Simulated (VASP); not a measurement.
InAs:

```
In As
1.0
     4.31140    0.00000    0.00000
    -2.15570    3.73378    0.00000
     0.00000    0.00000    7.08879
In As
2 2
Direct
  0.33333 0.66667 0.00059
  0.66667 0.33333 0.50059
  0.33333 0.66667 0.37491
  0.66667 0.33333 0.87491
```

Measurements of this composition are mostly on another form, of space group No. 216.

* Program: VASP 6.6.1
* Task: relaxation of cell and atoms
* Functional: BLYP
* Potentials or basis: VASP PAW PBE potentials, release 64 (In_d, As)
* Cutoff: 600 eV
* k mesh: 7 × 7 × 4
* Occupations: fermi-dirac, width 0.05 eV
* Spin: no spin polarisation

At the start: pressure 5.2 GPa; volume 28.53 Å³/atom.

Problem. Where does the relaxation end?

Solution. Over 3 steps the energy falls by 44.6 meV/atom and the volume is 31.56 Å³/atom (+10.6 %); space group P6_3mc (No. 186, to 0.05 Å).

The path:
```tsv
step	energy change (eV)	largest force (eV/Å)	pressure (GPa)	volume (Å³)
1	0.0000	0.0183	5.19	114.11
2	-0.1654	0.0171	-1.06	130.07
3	-0.1783	0.0097	0.02	126.26
```

Final structure:
```yaml
crystal:
  lattice:
    - [4.45874, 0.00000, 0.00000]
    - [-2.22937, 3.86138, 0.00000]
    - [0.00000, 0.00000, 7.33325]
  atoms:
    - { symbol: In, position: [0.33333, 0.66667, 0.00069] }
    - { symbol: In, position: [0.66667, 0.33333, 0.50069] }
    - { symbol: As, position: [0.33333, 0.66667, 0.37481] }
    - { symbol: As, position: [0.66667, 0.33333, 0.87481] }
```

Caveat: the PAW data sets were made with another functional, which shifts forces and pressure a little.

Run time: the BLYP cell relaxation behind this (4 atoms in its input) took 11 min on one MPI rank of Intel Xeon Platinum 8175M (Skylake/Cascade Lake). Launch command: `mpirun -np 1 vasp_std > vasp.out`. The host was shared with other jobs, which can slow a run.
